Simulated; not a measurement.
## CaIn (Pm-3m): phonons

Method: PBEsol, PAW on the program's default frozen-core files (fitted under PBE), scalar-relativistic.

Cell and atoms were relaxed beforehand by PAW with this functional.

The structure is one entry of a database and needn't be the stable phase.

Launched as:

```sh
dft run input.yaml --threads 1 --pin off --max-ram 3072MiB --backend cpu --events-out ev --progress --plain --runs-dir out
```

Input file:

```yaml
crystal:
  lattice:
    - [3.79700606451, 0.0, 0.0]
    - [0.0, 3.79700606451, 0.0]
    - [0.0, 0.0, 3.79700606451]
  atoms:
    - { symbol: Ca, position: [0.0, 0.0, 0.0] }
    - { symbol: In, position: [0.5, 0.5, 0.5] }
kpoints:
  mp_grid: { grid: [10, 10, 10] }
scf:
  occupations: { method: fermi_dirac, width: 0.05 }
hamiltonian:
  xc: pbesol
  pseudopotentials: { kind: paw }
phonons:
  qmesh: [2, 2, 2]
  qpath:
    path:
      - [0.0, 0.0, 0.0]
      - [0.0, 0.5, 0.0]
      - [0.5, 0.5, 0.0]
      - [0.0, 0.0, 0.0]
      - [0.5, 0.5, 0.5]
      - [0.0, 0.5, 0.0]
      - [0.5, 0.5, 0.5]
      - [0.5, 0.5, 0.0]
    npoints: 6
  temperatures: { t_min: 0, t_max: 1000, t_step: 100 }
```

Output (shortened where marked):

```
Warning: RAYON_NUM_THREADS=1 ignored (pool sized by the plan → 1); use --threads N
Engine: dft, aarch64-unknown-linux-gnu
Pseudopotentials: kind: paw
Pseudopotential: Ca, paw, valence charge 10, recommended cutoff 420 eV (normal), Ca.paw
Pseudopotential: In, paw, valence charge 13, recommended cutoff 420 eV (normal), In.paw
Functional definition: PBEsol
  exchange = pbesol_x
  correlation = pbesol_c
Crystal: 4 atoms, lattice volume = 109.485 Å³
Basis set: ecut = 420 eV, 2101 PW (Γ), FFT grids on a1, a2, a2+a3, exchange–correlation on 54×72×72 points (8 copies of the dense FFT grid, shifted against one another)
Bands: 29, of which v1, the nominal top of the filled ones, is band 23 counted from 1 (22 counted from 0)
Symmetry: 32 space group operations
k-points: 72 of 500
Non-local potential: Ca, projectors of the file, l = 0: 3, l = 1: 2, l = 2: 2
Non-local potential: In, projectors of the file, l = 0: 2, l = 1: 2, l = 2: 2, l = 3: 2
PAW form: soft (Blöchl's): semilocal exchange-correlation on the pseudo side does not see the compensation charge
PAW frozen core: Ca, regenerated for the run's functional, and the local potential with it (the file was generated under x = pbe(κ = 0.804, μ = 0.2195149727645171), c = pbe(β = 0.06672455060314922))
PAW frozen core: In, regenerated for the run's functional, and the local potential with it (the file was generated under x = pbe(κ = 0.804, μ = 0.2195149727645171), c = pbe(β = 0.06672455060314922))
PAW one-centre angular grid: Ca, 110 points (default); XC on 64 Gauss nodes
PAW one-centre angular grid: In, 590 points (default); XC on 64 Gauss nodes
Initial density: handed on by an earlier stage of this run
Initial wavefunctions: those handed on with the density
Functional: x = pbesol(κ = 0.804, μ = 0.12345679012345678), c = pbesol(β = 0.046)
SCF iter   1: F=—  HF=-14640.338770 eV  |F-HF|=—  |Δ(HF+E_count)|=         —  Δρ=2.68e-8  dr2=5.70e-13  ethr=1.36e-12  ⟨swp⟩=7.6  Hψ=8506  notcnv=0
[... 95 lines left out ...]
  E_aug_tail   = 0.000039  (compensation charges beyond the density's cutoff)
  E_ewald      = -3685.182233
  E_core_change = 0.709394  (= ΣΔE_core)
  E_smearing   = -0.013512  (= −TS)
  E_closure    = -0.000000  (closes the sum)
  Σ components = -14640.338770   (vs F -14640.338770, Δ=0.00e0)
--- Forces (eV/Å), atoms counted from 1 ---
  atom   1  Ca    -0.00000000    -0.00000000     0.00000000
  atom   2  In     0.00000000    -0.00000000    -0.00000000
  atom   3  Ca    -0.00000000    -0.00000000    -0.00000000
  atom   4  In     0.00000000    -0.00000000     0.00000000
  max |Σ_I F_I| component: 1.87e-29 eV/Å
--- Phonons: 6 displaced members + 3 references (amplitude of the first 0.0025 Å, Σ member SCF iterations 42) ---
  ASR residual: 2.742e-4 → 0.000e0 eV/Å²; symmetrization residual: 1.370e-4 eV/Å²
  largest component of a force at the reference: 9.5e-30 eV/Å
  ASR residual per site (eV/Å²): 2.74e-4 7.05e-5
  Γ frequencies (cm⁻¹): 0.00 0.00 0.00 156.57 156.57 156.57
--- Phonons (by wavevector): 4 wavevectors in 3 supercells ---
  supercell 1 (2 cells, vectors [1, 0, 0], [0, 1, -1], [0, 0, 2] in multiples of the cell's): 2 displaced members by 0.0025 Å; free energy -14640.338770 eV; taken off its force constants: by the sum rule 2.1e-4, by the ...
  symmetry images taken by strict's conditions (phonons.symmetry_images: auto; settled by no image being taken that strict refuses)
  supercell 2 (2 cells, vectors [1, 0, 0], [0, 1, 0], [0, 0, 2] in multiples of the cell's): 2 displaced members by 0.0025 Å; free energy -14640.338770 eV; taken off its force constants: by the sum rule 2.7e-4, by the ...
  symmetry images taken by strict's conditions (phonons.symmetry_images: auto; settled by no image being taken that strict refuses)
  supercell 3 (2 cells, vectors [0, 1, -1], [-1, 1, 0], [0, 0, 2] in multiples of the cell's): 2 displaced members by 0.0025 Å; free energy -14640.338770 eV; taken off its force constants: by the sum rule 1.9e-4, by the ...
  symmetry images taken by strict's conditions (phonons.symmetry_images: auto; settled by no image being taken that strict refuses)
  q = [0.0000, 0.0000, 0.0000] (star 1, supercell 1; hermiticity 6.00e-17, symmetrization 3.29e-6): -0.00 -0.00 0.00 156.57 156.57 156.57
  q = [0.0000, 0.0000, -0.5000] (star 3, supercell 2; hermiticity 9.48e-17, symmetrization 2.57e-16): 71.23 84.65 84.65 141.50 141.50 169.57
  q = [0.0000, -0.5000, -0.5000] (star 3, supercell 1; hermiticity 1.06e-16, symmetrization 4.80e-16): 30.89 30.89 89.28 126.88 193.48 193.48
  q = [-0.5000, -0.5000, -0.5000] (star 1, supercell 3; hermiticity 9.21e-17, symmetrization 9.98e-16): 71.39 71.39 71.39 173.59 173.59 173.59
  joined force constants: q→R imaginary residual 2.71e-17
  density of states and harmonic sums: on the 16×16×16 q-mesh, interpolated from the force constants of a 2×2×2 supercell (no non-analytic term)
  largest difference from the sums on the solved wave vectors: F 8.95e-2 eV, S 1.22e-4 and C_V 3.23e-5 eV/K
```

The calculation finished and met its thresholds.

Harmonic thermodynamics:

Harmonic phonons of a crystal by Kohn-Sham DFT at the given cell, standard atomic masses, acoustic sum rule imposed; negative wavenumbers are unstable modes; sums over wave vectors interpolated from the q mesh.

| Quantity | Value |
| --- | --- |
| Zero point energy | 20.87 meV/atom |

```tsv
temperature (K)	phonon heat capacity (k_B/atom)	phonon entropy (k_B/atom)	phonon free energy (meV/atom)
100	2.364	2.364	11.88
200	2.811	4.184	-17.01
300	2.913	5.346	-58.38
400	2.95	6.19	-108.2
500	2.968	6.851	-164.5
600	2.977	7.393	-226
700	2.983	7.852	-291.7
800	2.987	8.251	-361.1
900	2.99	8.603	-433.8
1000	2.992	8.918	-509.3
```

### Phonons on the q mesh

One row a degenerate set, branches counted upwards.

```json
{
 "Unstable phonons": "no"
}
```

```csv
point,q a (r.l.u.),q b (r.l.u.),q c (r.l.u.),branch,phonon wavenumber (cm⁻¹),degeneracy
Gamma,0,0,0,4,156.6,3
X,0.5,0,0,1,71.2,1
X,0.5,0,0,2,84.6,2
X,0.5,0,0,4,141.5,2
X,0.5,0,0,6,169.6,1
M,0.5,0.5,0,1,30.9,2
M,0.5,0.5,0,3,89.3,1
M,0.5,0.5,0,4,126.9,1
M,0.5,0.5,0,5,193.5,2
R,0.5,0.5,0.5,1,71.4,3
R,0.5,0.5,0.5,4,173.6,3
```

**Zone-centre phonons**

Optical zone-centre levels upwards with Mulliken labels, activity, and the element with most of the kinetic energy.

| Property | Result |
| --- | --- |
| Point group | m-3m |

```csv
number,phonon wavenumber (cm⁻¹),label,infrared,raman,lead element
1,156.6,T1u,yes,no,Ca
```

Limits of these numbers: frozen-core PAW files fitted under PBE, their cores solved anew for the functional of the run; responses of metals move with mesh and smearing; coarse q mesh; activity by symmetry alone, a metal screens infrared modes.

Time and hardware: 3.1 min on 1 thread of Arm Neoverse V2, on a shared host, peak memory 0.67 GiB.
